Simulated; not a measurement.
A surface is cut from this relaxed crystal of BaTiO3:

```yaml
crystal:
  lattice:
    - [2.86307, 1.65299, 2.35630]
    - [-2.86307, 1.65299, 2.35630]
    - [0.00000, -3.30599, 2.35630]
  atoms:
    - { symbol: Ba, position: [0.00495, 0.00495, 0.00495] }
    - { symbol: Ti, position: [0.51919, 0.51919, 0.51919] }
    - { symbol: O, position: [0.48839, 0.48839, 0.97777] }
    - { symbol: O, position: [0.48839, 0.97777, 0.48839] }
    - { symbol: O, position: [0.97777, 0.48839, 0.48839] }
```

Miller indices refer to the conventional cell of R3m (No. 160), a = 5.726 Å, b = 5.726 Å, c = 7.069 Å, α = 90.00°, β = 90.00°, γ = 120.00°. The bulk's gap is 2.62 eV.

The (101) slab of 6 planes, 10.3 Å thick with 15 Å of vacuum as cut; outer planes TiO2 (top) and BaO (bottom).

Computed with an electronic-structure code, DFT PBE, scalar-relativistic, plane waves, PAW. Cutoff 420 eV; k points 7×7×1 on the computed 15-atom cell (Γ-centred); Gaussian smearing, width 0.05 eV; no spin polarisation. A dipole correction removes the field between periodic images along c.

With the atoms at the bulk's places:

| Property | Result |
| --- | --- |
| Surface energy (mean of both faces) | 1.57 J/m² |
| Gap of the slab on the mesh | none (metal or semimetal) |
| Work function | 2.78 eV (top), 3.75 eV (bottom) |
| Dipole of the slab along +c, per cell | 0.09 e·Å |

(1) What changes when all atoms relax within this surface cell and its symmetry?

Spin-orbit coupling is left out, which matters for the bands of heavy elements. The gap is read on a mesh, which can miss the band edges, so it can be too wide. Spin polarisation was left out, and a magnetic state may lie lower. In some of the runs charge leaks into the vacuum, so their work functions can be off.

Answers

(1) The energy falls by 0.666 J/m² a face, and the largest move is 0.28 Å.

```yaml
Surface_energy_mean_of_both_faces: 0.91 J/m²
Gap_of_the_slab_on_the_mesh: 1.43 eV
Dipole_of_the_slab_along_+c_per_cell: -0.32 e·Å
```

```
plane (bottom to top) atoms spacing to next, bulk (Å) relaxed (Å) change (%) rumpling (Å)
                    1    BaO                      2.059        1.882        -8.6         0.064
                    2   TiO2                      2.000        2.070        +3.5         0.022
                    3    BaO                      2.059        1.964        -4.6         0.038
                    4   TiO2                      2.000        2.077        +3.8         0.025
                    5    BaO                      2.059        1.906        -7.4         0.109
                    6   TiO2                                                             0.126
```

Wall times, where recorded: PBE single point (15 atoms), 66 s on 2 threads of Arm Neoverse V1; PBE cell relaxation (5 atoms), 2 min on one thread of Arm Neoverse N1; PBE relaxation (15 atoms), 6.6 min on 2 threads of Arm Neoverse V1. Launch command of the longest: `dft run input.yaml --threads 2 --pin off --max-ram 5120MiB --backend cpu --events-out ev --progress --plain --runs-dir out`. This isn't a like-for-like benchmark. The hosts were shared, so the times are rough. The program was a development build.
